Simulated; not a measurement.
## Random displacements in BAs

All numbers below come from an electronic-structure code, DFT PBE, scalar-relativistic, plane waves, PAW. Cutoff 420 eV, Γ-centred 6×6×6 k-points, Gaussian smearing of 0.05 eV. No spin polarisation. Energies are free energies at this smearing, counted from the undisturbed cell; pressure is positive in compression.

Reference structure (as given, not relaxed at this level):

```
B As
1.0
     4.77700    0.00000    0.00000
     0.00000   -4.77700    0.00000
     0.00000    0.00000   -4.77700
B As
4 4
Cartesian
  0.0000 -2.3885 -2.3885
  2.3885 0.0000 -2.3885
  2.3885 -2.3885 0.0000
  0.0000 0.0000 0.0000
  3.5827 -3.5827 -3.5827
  1.1943 -1.1943 -3.5827
  1.1943 -3.5827 -1.1943
  3.5827 -1.1943 -1.1943
```

The atoms are displaced (Å, in the unstrained cell):

| atom | ux | uy | uz |
| --- | --- | --- | --- |
| B1 | -0.212 | -0.182 | 0.190 |
| B2 | 0.133 | 0.096 | 0.163 |
| B3 | -0.099 | -0.108 | -0.043 |
| B4 | 0.035 | 0.212 | 0.281 |
| As5 | -0.305 | -0.135 | -0.012 |
| As6 | -0.146 | -0.163 | -0.283 |
| As7 | 0.478 | 0.220 | -0.053 |
| As8 | 0.116 | 0.060 | -0.243 |

Strain (Voigt, engineering shear): (-0.0013, -0.0316, -0.0382, -0.0632, 0.0160, -0.0140).

Q: What are the energy change, the stress and the forces?

A: ΔE = 1357.0 meV/atom; stress (xx, yy, zz, yz, xz, xy; compression positive) (24.24, 44.17, 50.86, 28.73, -0.55, -4.23) GPa.
| atom | Fx (eV/Å) | Fy | Fz |
| --- | --- | --- | --- |
| B1 | 4.22 | -2.71 | -3.84 |
| B2 | -1.41 | -5.60 | -2.55 |
| B3 | 9.18 | 10.01 | 11.90 |
| B4 | 0.97 | -1.79 | -3.80 |
| As5 | 3.75 | 2.71 | -1.16 |
| As6 | -1.44 | 2.32 | 4.67 |
| As7 | -14.60 | -7.93 | -10.75 |
| As8 | -0.67 | 2.99 | 5.52 |

Cost: 1 run of about 0.69 core-minutes, on AMD EPYC 7R43 (Zen 3) (shared hosts).